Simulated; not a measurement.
A crystal relaxed with r2SCAN has space group Pnnm (No. 58) and a = 6.595 Å, b = 6.930 Å, c = 4.339 Å.

| atom | site | x | y | z |
| --- | --- | --- | --- | --- |
| Xx | 2a | 0.0000 | 0.0000 | 0.0000 |
| Br | 4g | 0.2642 | 0.3372 | 0.0000 |

r2SCAN gives an indirect gap of 5.17 eV, from Γ–X (0.50 of the way from Γ) to Γ; the least direct gap is 5.18 eV at Γ. Least and direct gap differ so little that the kind isn't settled. HSE06 gives a direct gap of 5.94 eV at Γ. PBE gives an indirect gap of 4.617 eV, from Γ–X (0.50 of the way from Γ) to Γ; the least direct gap is 4.620 eV at Γ. Least and direct gap differ so little that the kind isn't settled. Meshes: r2SCAN 4×4×6, HSE06 2×2×4, PBE 4×4×6. r2SCAN's ε∞ is 3.0 along x and y, 3.1 along z.

Task: Which element is Xx?
A. Mg
B. Ba
C. Ca
D. Sr

Result: C. Xx is Ca: a 6-atom cell of CaBr2 started from a crystallographic database. Ca is surrounded by 6 Br at 2.90–2.91 Å; Br is surrounded by 3 Ca at 2.90–2.91 Å.

The values are computed, spin-unpolarised, and not measurements.

The runs are scalar-relativistic, without spin-orbit coupling.

The meshes of the hybrids are coarse, so their gaps aren't converged to the digits shown.

Cost: 8 timed runs behind this (inputs of 6 atoms) took 4.8 s to 2.8 min of wall time each (median 29 s), on 2 threads of AMD EPYC 7R13 (Zen 3), plus one NVIDIA H100 GPU for 2 of the runs. The hosts were shared with other jobs. The program was a development build.
